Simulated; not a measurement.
# InGaP2: an axial (c/a) deformation path

One table from this session's results is given with a row withheld; the runs are named, their logs left out.

Method: DFT PBEsol, scalar-relativistic, plane waves, PAW.

**The system as given**

It takes space group R3m (No. 160, trigonal). Conventional cell: a = 4.055 Å, b = 4.055 Å, c = 19.903 Å, α = 90.00°, β = 90.00°, γ = 120.00°. Around In (site symmetry 3m) lie 4 P at 2.52 to 2.58 Å. Ga (site symmetry 3m) has 4 P at 2.38 to 2.45 Å in its first shell of neighbours. P (site symmetry 3m) has 1 Ga at 2.38 Å and 3 In at 2.52 Å in its first shell of neighbours. P (site symmetry 3m) has 3 Ga at 2.45 Å and 1 In at 2.58 Å in its first shell of neighbours.

Coordinates:

```cif
data_structure
_symmetry_space_group_name_H-M 'P 1'
_symmetry_Int_Tables_number 1
_cell_length_a 7.0353
_cell_length_b 7.0353
_cell_length_c 7.0353
_cell_angle_alpha 33.497
_cell_angle_beta 33.497
_cell_angle_gamma 33.497
_cell_volume 94.46
loop_
_atom_site_label
_atom_site_type_symbol
_atom_site_fract_x
_atom_site_fract_y
_atom_site_fract_z
_atom_site_occupancy
In1 In 0.50025 0.50025 0.50025 1
Ga1 Ga 0.00022 0.00022 0.00022 1
P1 P 0.11958 0.11958 0.11958 1
P2 P 0.62996 0.62996 0.62996 1
```

It goes back to an entry of the Materials Project, which need not be the stable form.

The cell is taken as given, not relaxed at this level.

The first run:

At fixed volume and fractional coordinates, lengths along (0.000, 0.000, 1.000) are scaled against those across it; ρ is that ratio over its starting value.

The input, input.yaml:

```yaml
crystal:
  lattice:
    - [2.1402298584, 1.2356622848, 5.9531093046]
    - [-2.1402298584, 1.2356622848, 5.9531093046]
    - [0.0, -2.4713245697, 5.9531093046]
  atoms:
    - { symbol: In, position: [0.500247, 0.500247, 0.500247] }
    - { symbol: Ga, position: [0.000219, 0.000219, 0.000219] }
    - { symbol: P, position: [0.119575, 0.119575, 0.119575] }
    - { symbol: P, position: [0.629958, 0.629958, 0.629958] }
basis:
  ecutwfc: 420
kpoints:
  mp_grid: { grid: [12, 12, 12] }
hamiltonian:
  xc: pbesol
scf:
  occupations: { method: gaussian, width: 0.05 }
output:
  forces: true
  stress: true
  eigenvalues: true
```

The run is started by

```bash
> dft run input.yaml --threads 1 --pin off --max-ram 2560MiB --backend cpu --events-out ev --progress --plain --runs-dir out
```

Steps of the session up to this table: At ρ = 0.850; ρ = 1.200; Point ρ = 0.920; Point ρ = 1.100; At ρ = 0.960; Point ρ = 1.050; ρ = 0.800.

One table of the session follows, with a row left open; its other results are not shown here.

Collected from the runs (energy zero: the undisturbed cell):

```
    ρ  ΔE (meV/atom)  pressure (GPa)  gap on the mesh (eV)
0.800          412.8             4.2                  0.22
0.850          206.6             0.9                  0.39
0.920           50.4            -1.7                  0.48
0.960              ?               ?                     ?
1.000            0.0            -2.6                  0.48
1.050           15.0            -2.4                  0.40
1.100           55.0            -1.8                  0.21
1.200          185.6             0.4                  0.00
```

Estimate the missing values for ρ = 0.960.

Worked estimate for «ΔE (meV/atom)». A straight line through the neighbours (0.920, 50.4) and (1.000, 0.0) gives 50.4 + (0.0 − 50.4) × (0.960 − 0.920) / (1.000 − 0.920) = 25.2; a parabola fitted to 4 rows on both sides gives 9.9.

As computed: ΔE (meV/atom): 11.6; pressure (GPa): -2.4; gap on the mesh (eV): 0.49. In «ΔE (meV/atom)» the line misses by +13.6 and the parabola by -1.7.

Where the gap reads zero, the mesh chosen for the insulator is on the coarse side.

Time and hardware: 7 of the runs behind this (PBEsol single point; inputs of 4 atoms) took 24 to 29 s of wall time each (median 26 s), on one thread of Intel Xeon Platinum 8488C (Sapphire Rapids). The hosts were shared, and the program was a development build.
